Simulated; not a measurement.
# RbCl: convergence with k mesh

Input of the first run (k mesh 2 × 2 × 2); the others differ in this setting and in those tied to it:

The input input.yaml:

```yaml
crystal:
  lattice:
    - [3.93597051, 0.0, 0.0]
    - [0.0, 3.93597051, 0.0]
    - [0.0, 0.0, 3.93597051]
  atoms:
    - { symbol: Rb, position: [0.006914, 0.010037, -0.005913] }
    - { symbol: Cl, position: [0.507681, 0.514694, 0.511247] }
hamiltonian:
  xc: pbe
  pseudopotentials: { kind: nc }
kpoints:
  mp_grid: { grid: [2, 2, 2] }
scf:
  occupations: { method: methfessel_paxton, width: 0.05 }
output:
  forces: true
  stress: true
  eigenvalues: true
```

Potentials or basis: NC with PseudoDojo standard (PBE files).

The run is started by

```console
$ dft run input.yaml --threads 2 --pin off --max-ram 5632MiB --backend cpu --events-out ev --progress --plain --runs-dir out
```

The cell isn't the ideal one: atoms moved at random, drawn with an rms of 0.05 Å.

The cell comes from a database or a generator and needn't be the stable form of this composition.

Hardware: 2 threads of Intel(R) Xeon(R) Processor @ 2.50GHz (Skylake/Cascade Lake), on a shared host.

| k mesh | energy less the tightest run, at zero smearing (meV/atom) | pressure (GPa) | largest force (eV/Å) | gap on the mesh (eV) | SCF cycles | CPU time (s) | peak memory (GiB) |
| --- | --- | --- | --- | --- | --- | --- | --- |
| 2 × 2 × 2 | 79.15 | 1.92 | 0.043 | 4.901 | 7 | 2.2 | 0.31 |
| 3 × 3 × 3 | 5.54 | 1.03 | 0.061 | 5.046 | 7 | 5.2 | 0.31 |
| 4 × 4 × 4 | 0.60 | 0.96 | 0.062 | 4.971 | 7 | 11 | 0.33 |
| 5 × 5 × 5 | 0.07 | 0.95 | 0.062 | 5.009 | 7 | 20 | 0.37 |
| 6 × 6 × 6 | 0.01 | 0.95 | 0.062 | 4.972 | 7 | 35 | 0.42 |
| 8 × 8 × 8 | 0.00 | 0.95 | 0.062 | 4.972 | 7 | 78 | 0.59 |
| 9 × 9 × 9 | 0.00 | 0.95 | 0.062 | 4.985 | 7 | 110 | 0.71 |
| 11 × 11 × 11 | 0.00 | 0.95 | 0.062 | 4.981 | 7 | 200 | 1.1 |

Against the tightest run, the energy stays within 1 meV/atom from 4 × 4 × 4 on; the pressure stays within 0.1 GPa from 3 × 3 × 3 on; the largest force stays within 0.005 eV/Å from 3 × 3 × 3 on; the gap on the mesh stays within 0.01 eV from 6 × 6 × 6 on. Meshes of other sizes hit other points, so gaps and Fermi surfaces needn't settle smoothly. The tightest run that finished is the yardstick and may itself not be fully converged.

Caveat, for the tightest run too: odd divisions of the mesh miss points on the zone boundary, where band edges often lie, so the gap on the mesh can be too wide.
